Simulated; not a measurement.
# NbRh (P4/mmm): notebook

Runs on NbRh. Level: PBEsol. Tasks: single point.

All numbers are computed with an electronic-structure code; they aren't measurements. Logs are shortened: lines on timing, memory, paths and dates and some standing lists are left out, and cuts for length are marked.

## 1. The crystal as given

The structure is tetragonal, space group P4/mmm (No. 123). Conventional cell: a = 2.842 Å, b = 2.842 Å, c = 3.809 Å, α = 90.00°, β = 90.00°, γ = 90.00°. Around Rh (site symmetry 4/mmm) lie 8 Nb at 2.77 Å and 4 Rh at 2.84 Å. Nb (site symmetry 4/mmm) is surrounded by 8 Rh at 2.77 Å and 4 Nb at 2.84 Å.

## 2. Single point, PBEsol, 14.46 Å³/atom (volume scaled by 0.94)

input.yaml

```yaml
crystal:
  lattice:
    - [2.783983721, 0.0, 0.0]
    - [0.0, 2.783983721, 0.0]
    - [0.0, 0.0, 3.7312434881]
  atoms:
    - { symbol: Rh, position: [0.5, 0.5, 0.5] }
    - { symbol: Nb, position: [0.0, 0.0, 0.0] }
kpoints:
  mp_grid: { grid: [9, 9, 7] }
scf:
  occupations: { method: fermi_dirac, width: 0.05 }
hamiltonian:
  xc: pbesol
  pseudopotentials: { kind: all_electron, lapw: { basis_error: 0.0005 } }
output:
  forces: true
  stress: true
  eigenvalues: true
```

Potentials or basis: all-electron LAPW, scalar-relativistic.

Run with:

```bash
$ dft run input.yaml --threads 1 --pin off --max-ram 3072MiB --backend cpu --events-out ev --progress --plain --runs-dir out
```

Standard output:

```text
Warning: RAYON_NUM_THREADS=1 ignored (pool sized by the plan → 1); use --threads N
LAPW: plane waves up to 8.528 Å⁻¹, error target 5.0e-4 eV per atom; small_component_spin mean_spin; Nb in spheres of 1.324 Å, 31 of its electrons in bands, Dirac shells []; Rh in spheres of 1.388 Å, 27 of its electrons in bands, Dirac shells [] (how accurate: hamiltonian.pseudopotentials.lapw.basis_error, Limitations)
Engine: dft, aarch64-unknown-linux-gnu
Pseudopotentials: kind: all_electron
Pseudopotential: Rh, LAPW, valence charge 27, lapw/all_electron/scalar/gaussian/Rh, Koelling and Harmon's equation, gaussian nucleus
Pseudopotential: Nb, LAPW, valence charge 31, lapw/all_electron/scalar/gaussian/Nb, Koelling and Harmon's equation, gaussian nucleus
Functional definition: PBEsol
  exchange = pbesol_x
  correlation = pbesol_c
Crystal: 2 atoms, lattice volume = 28.919 Å³
Basis set: ecut = 277.06399877170315 eV, 311 PW (Γ), exchange–correlation at level 2
Bands: 35, of which v1, the nominal top of the filled ones, is band 29 counted from 1 (28 counted from 0)
Symmetry: 16 space group operations
Space group: P4/mmm (ITA 123), of the structure as read, at distance tolerance 3.1e-5 Å
k-points: 60 of 567
Non-local potential: Rh, projectors of the file, none
Non-local potential: Nb, projectors of the file, none
Initial density: superposition of atomic densities (chi_scale 0.1, normalization cell, long waves kept (reshape's long-wave potential 0.00 eV rms))
Initial wavefunctions: plane waves of lowest kinetic energy (no species holds an atomic orbital)
Functional: x = pbesol(κ = 0.804, μ = 0.12345679012345678), c = pbesol(β = 0.046)
iter 1 solved again at ethr=7.57e-4 eV; its pass at ethr=1.00e-1 eV (dr2=4.39e-1 eV) is discarded
SCF iter   1: F=—  HF=-234013.842738 eV  |F-HF|=—  |Δ(HF+E_count)|=         —  Δρ=4.55e-2  dr2=4.40e-1  ethr=7.57e-4  ⟨swp⟩=2.3  Hψ=12972  notcnv=0
preconditioner: auto → Kerker (q_TF=auto, 3.064 Å⁻¹)  [metal: Δε(μ)=0.028 eV  Ē_g=16.205 eV  σ=0.050 eV  W_gap=0.14  n_scr=14 (ndim 8)  ℏωp=30.9 eV  f_vac=0.000  D(μ)=1.29/eV (n_scr^D=14)]
SCF iter   2: F=—  HF=-234013.254088 eV  |F-HF|=—  |Δ(HF+E_count)|=   5.89e-1  Δρ=4.82e-2  dr2=1.34e0  ethr=7.57e-4  ⟨swp⟩=2.4  Hψ=6556  notcnv=0
SCF iter   3: F=—  HF=-234012.959150 eV  |F-HF|=—  |Δ(HF+E_count)|=   2.95e-1  Δρ=1.82e-2  dr2=8.67e-2  ethr=7.57e-4  ⟨swp⟩=2.1  Hψ=5961  notcnv=0
SCF iter   4: F=—  HF=-234012.875315 eV  |F-HF|=—  |Δ(HF+E_count)|=   8.38e-2  Δρ=1.20e-2  dr2=3.74e-2  ethr=1.50e-4  ⟨swp⟩=2.0  Hψ=6116  notcnv=0
SCF iter   5: F=—  HF=-234012.856497 eV  |F-HF|=—  |Δ(HF+E_count)|=         —  Δρ=4.32e-3  dr2=5.38e-3  ethr=6.45e-5  ⟨swp⟩=2.0  Hψ=5981  notcnv=0
the basis was enlarged: its passes take 1.4 MiB over the memory plan, 1 of 1 planned eigensolver slots
SCF iter   6: F=—  HF=-234012.854042 eV  |F-HF|=—  |Δ(HF+E_count)|=   2.45e-3  Δρ=1.13e-3  dr2=5.59e-4  ethr=9.28e-6  ⟨swp⟩=2.0  Hψ=6197  notcnv=0
SCF iter   7: F=—  HF=-234012.854048 eV  |F-HF|=—  |Δ(HF+E_count)|=   6.00e-6  Δρ=4.76e-4  dr2=1.50e-4  ethr=9.63e-7  ⟨swp⟩=2.0  Hψ=6197  notcnv=0
SCF iter   8: F=—  HF=-234012.854031 eV  |F-HF|=—  |Δ(HF+E_count)|=   1.70e-5  Δρ=1.90e-4  dr2=2.59e-5  ethr=2.59e-7  ⟨swp⟩=2.0  Hψ=6197  notcnv=0
iter 9 solved again at ethr=1.16e-9 eV; its pass at ethr=4.47e-8 eV (dr2=6.72e-7 eV) is discarded
SCF iter   9: F=—  HF=-234012.854025 eV  |F-HF|=—  |Δ(HF+E_count)|=   6.09e-6  Δρ=4.25e-5  dr2=6.73e-7  ethr=1.16e-9  ⟨swp⟩=2.0  Hψ=10474  notcnv=0
SCF iter  10: F=—  HF=-234012.854025 eV  |F-HF|=—  |Δ(HF+E_count)|=   2.90e-7  Δρ=1.77e-5  dr2=1.11e-7  ethr=1.16e-9  ⟨swp⟩=2.0  Hψ=6197  notcnv=0
SCF iter  11: F=-234012.854025 eV  HF=-234012.854025 eV  |F-HF|=2.62e-8  |Δ(HF+E_count)|=   3.25e-8  Δρ=4.46e-6  dr2=6.88e-9  ethr=1.92e-10  ⟨swp⟩=2.1  Hψ=6203  notcnv=0
SCF 1 converged in 11 iterations: F = -234012.854025 eV  dr2 = 6.88e-9
SCF converged after 11 iterations
Free energy (F): -234012.854025 eV
Harris-Foulkes:  -234012.854025 eV  (|F-HF|=2.62e-8)
Internal energy: -234012.842710 eV  (E = F + TS)
E sigma→0 (E₀):  -234012.848367 eV
Entropy (-TS):   -0.011315 eV (-5.658 meV/atom)
Fermi energy:    24.464572 eV
--- Per-component energies (eV) ---
  E_band       = -7166.191774
  E_kinetic    = 243024.654182
  E_xc         = -6900.769493
  E_electrostatic = -470136.727399  (all electrons and nuclei)
  E_smearing   = -0.011315  (= −TS)
  E_closure    = 0.000000  (closes the sum)
  E_atoms      = -233993.032354  (free atoms, spherical and without spin; not in F)
  Σ components = -234012.854025   (vs F -234012.854025, Δ=0.00e0)
  Basis errors (estimates in eV, not in F): energy 1.1e-4 per atom: plane waves 8.8e-5 (4.5e-5 summed), levels above the bands 5.9e-98, relativity 2.0e-8, radial functions 2.1e-5, core shells 1.2e-7; eigenvalues (radial functions only) 1.1e-6; not estimated: angular momenta, meshes, grids; target (lapw.basis_error) 5.0e-4; muffin-tin radii Nb 1.324 Å, Rh 1.388 Å
--- Forces (eV/Å), atoms counted from 1 ---
  atom   1  Rh     0.00000000    -0.00000000    -0.00000000
  atom   2  Nb     0.00000000     0.00000000    -0.00000000
  max |Σ_I F_I| component: 5.99e-30 eV/Å
--- Stress (GPa, compression-positive) ---
       14.069111      -0.000000       0.000000
       -0.000000      14.069111      -0.000000
        0.000000      -0.000000      19.591453
  P = ⅓ Tr σ = 15.9099 GPa (159.099 kbar)
--- Band table (eV; the first three rows and the last of 60) ---
  k-point 0: bands = ["-409.9116", "-318.0514", "-318.0490", "-318.0490", "-272.2487", "-272.2208", "-272.2208", "-272.2132", "-272.1676", "-167.9188", "-167.9132", "-167.9072", "-167.9072", "-167.8950", "-54.0532", "-30.1628", "-22.0514", "-21.8208", "-21.8208", "-6.2837", "-5.6621", "-5.6621", "17.0962", "18.4691", "18.9698", "22.0023", "22.0023", "23.4372", "23.7355", "25.7947", "29.0294", "29.0294", "29.2608", "29.2785", "36.8871"]
  k-point 1: bands = ["-409.9116", "-318.0514", "-318.0490", "-318.0490", "-272.2487", "-272.2208", "-272.2208", "-272.2132", "-272.1676", "-167.9188", "-167.9132", "-167.9072", "-167.9072", "-167.8950", "-54.0531", "-30.1645", "-22.0474", "-21.8205", "-21.8205", "-6.3100", "-5.6641", "-5.6641", "17.4177", "18.6705", "19.0978", "22.1235", "22.1235", "23.1656", "23.7689", "25.4432", "28.4933", "28.4933", "28.5303", "29.1818", "37.7687"]
  k-point 2: bands = ["-409.9116", "-318.0514", "-318.0490", "-318.0490", "-272.2487", "-272.2208", "-272.2208", "-272.2132", "-272.1676", "-167.9188", "-167.9132", "-167.9072", "-167.9072", "-167.8950", "-54.0528", "-30.1683", "-22.0383", "-21.8196", "-21.8196", "-6.3685", "-5.6687", "-5.6687", "18.2816", "19.2008", "19.4496", "22.4420", "22.4420", "22.5120", "23.8467", "24.4374", "27.0693", "27.4354", "27.4354", "29.0035", "39.8421"]
  k-point 59: bands = ["-409.9116", "-318.0514", "-318.0490", "-318.0490", "-272.2487", "-272.2208", "-272.2208", "-272.2132", "-272.1676", "-167.9188", "-167.9132", "-167.9072", "-167.9072", "-167.8949", "-54.0044", "-29.8787", "-22.0676", "-22.0667", "-21.9948", "-6.6831", "-6.6826", "-6.1234", "20.0005", "20.4082", "20.8343", "20.9617", "22.4805", "22.5850", "23.3734", "25.1497", "27.4683", "30.4173", "33.4849", "34.2490", "35.4180"]
```

It took 23 s on 1 thread of Arm Neoverse V2, shared host; peak memory 0.41 GiB.

Results:

```
Free energy            : -234012.8540 eV
Pressure               : 15.9 GPa
Band gap on the k mesh : none (metal or under the smearing width)
```

## 3. Single point, PBEsol, 14.77 Å³/atom (volume scaled by 0.96)

input.yaml: that of step 2 with these lines changed.

```diff
@@ -2,5 +2,5 @@
   lattice:
-    - [2.783983721, 0.0, 0.0]
-    - [0.0, 2.783983721, 0.0]
-    - [0.0, 0.0, 3.7312434881]
+    - [2.8035898861, 0.0, 0.0]
+    - [0.0, 2.8035898861, 0.0]
+    - [0.0, 0.0, 3.7575207164]
   atoms:
```

Potentials or basis: all-electron LAPW, scalar-relativistic.

Run with:

```bash
$ dft run input.yaml --threads 1 --pin off --max-ram 3072MiB --backend cpu --events-out ev --progress --plain --runs-dir out
```

It took 23 s on 1 thread of Arm Neoverse V2, shared host; peak memory 0.41 GiB.

The run converged. Its results:

```yaml
Free_energy: -234012.9029 eV
Pressure: 9.6 GPa
Band_gap_on_the_k_mesh: none (metal or under the smearing width)
```

## 4. Single point, PBEsol, 15.07 Å³/atom (volume scaled by 0.98)

input.yaml: that of step 3 with these lines changed.

```diff
@@ -2,5 +2,5 @@
   lattice:
-    - [2.8035898861, 0.0, 0.0]
-    - [0.0, 2.8035898861, 0.0]
-    - [0.0, 0.0, 3.7575207164]
+    - [2.8229255998, 0.0, 0.0]
+    - [0.0, 2.8229255998, 0.0]
+    - [0.0, 0.0, 3.7834354713]
   atoms:
```

Run with:

```bash
$ dft run input.yaml --threads 1 --pin off --max-ram 3072MiB --backend cpu --events-out ev --progress --plain --runs-dir out
```

Run time: 23 s. Hardware: 1 thread of Arm Neoverse V2, shared host; peak memory 0.41 GiB.

It converged, with:

```yaml
Free_energy: -234012.9289 eV
Pressure: 4.0 GPa
Band_gap_on_the_k_mesh: none (metal or under the smearing width)
```

## 5. Single point, PBEsol, 15.38 Å³/atom

input.yaml: that of step 4 with these lines changed.

```diff
@@ -2,5 +2,5 @@
   lattice:
-    - [2.8229255998, 0.0, 0.0]
-    - [0.0, 2.8229255998, 0.0]
-    - [0.0, 0.0, 3.7834354713]
+    - [2.842, 0.0, 0.0]
+    - [0.0, 2.842, 0.0]
+    - [0.0, 0.0, 3.809]
   atoms:
```

Run with:

```bash
$ dft run input.yaml --threads 1 --pin off --max-ram 3072MiB --backend cpu --events-out ev --progress --plain --runs-dir out
```

Wall time 23 s (1 thread of Arm Neoverse V2, shared host); peak memory 0.41 GiB.

Results (log left out):

| Property | Result |
| --- | --- |
| Free energy | -234012.9344 eV |
| Pressure | -1.0 GPa |
| Band gap on the k mesh | none (metal or under the smearing width) |

## 6. Single point, PBEsol, 15.69 Å³/atom (volume scaled by 1.02)

input.yaml: that of step 5 with these lines changed.

```diff
@@ -2,5 +2,5 @@
   lattice:
-    - [2.842, 0.0, 0.0]
-    - [0.0, 2.842, 0.0]
-    - [0.0, 0.0, 3.809]
+    - [2.8608217406, 0.0, 0.0]
+    - [0.0, 2.8608217406, 0.0]
+    - [0.0, 0.0, 3.8342259007]
   atoms:
```

Potentials or basis: all-electron LAPW, scalar-relativistic.

Run with:

```bash
$ dft run input.yaml --threads 1 --pin off --max-ram 3072MiB --backend cpu --events-out ev --progress --plain --runs-dir out
```

Run time: 23 s. Hardware: 1 thread of Arm Neoverse V2, shared host; peak memory 0.41 GiB.

Results (log left out):

| Item | Value |
| --- | --- |
| Free energy | -234012.9216 eV |
| Pressure | -5.6 GPa |
| Band gap on the k mesh | none (metal or under the smearing width) |

## 7. Single point, PBEsol, 16.00 Å³/atom (volume scaled by 1.04)

input.yaml: that of step 6 with these lines changed.

```diff
@@ -2,5 +2,5 @@
   lattice:
-    - [2.8608217406, 0.0, 0.0]
-    - [0.0, 2.8608217406, 0.0]
-    - [0.0, 0.0, 3.8342259007]
+    - [2.8793990257, 0.0, 0.0]
+    - [0.0, 2.8793990257, 0.0]
+    - [0.0, 0.0, 3.8591241692]
   atoms:
```

Run with:

```bash
$ dft run input.yaml --threads 1 --pin off --max-ram 3072MiB --backend cpu --events-out ev --progress --plain --runs-dir out
```

It took 22 s on 1 thread of Arm Neoverse V2, shared host; peak memory 0.41 GiB.

It converged, with:

```
Free energy            : -234012.8923 eV
Pressure               : -9.6 GPa
Band gap on the k mesh : none (metal or under the smearing width)
```

## 8. Single point, PBEsol, 16.31 Å³/atom (volume scaled by 1.06)

input.yaml: that of step 7 with these lines changed.

```diff
@@ -2,5 +2,5 @@
   lattice:
-    - [2.8793990257, 0.0, 0.0]
-    - [0.0, 2.8793990257, 0.0]
-    - [0.0, 0.0, 3.8591241692]
+    - [2.8977396413, 0.0, 0.0]
+    - [0.0, 2.8977396413, 0.0]
+    - [0.0, 0.0, 3.8837052406]
   atoms:
```

Run with:

```bash
$ dft run input.yaml --threads 1 --pin off --max-ram 3072MiB --backend cpu --events-out ev --progress --plain --runs-dir out
```

Run time: 22 s. Hardware: 1 thread of Arm Neoverse V2, shared host; peak memory 0.41 GiB.

It converged, with:

```
Free energy            : -234012.8483 eV
Pressure               : -13.2 GPa
Band gap on the k mesh : none (metal or under the smearing width)
```

## 9. The reference run

An earlier run on the cell as given: functional PBEsol; potentials or basis all-electron LAPW, scalar-relativistic; cutoff 247 eV (chosen from the basis error); basis error allowed 0.001 eV/atom; k mesh 9 × 9 × 7; occupations fermi-dirac, width 0.05 eV; no spin polarisation.

- Pressure: -1.0 GPa
- Band gap on the k mesh: none (metal or under the smearing width)
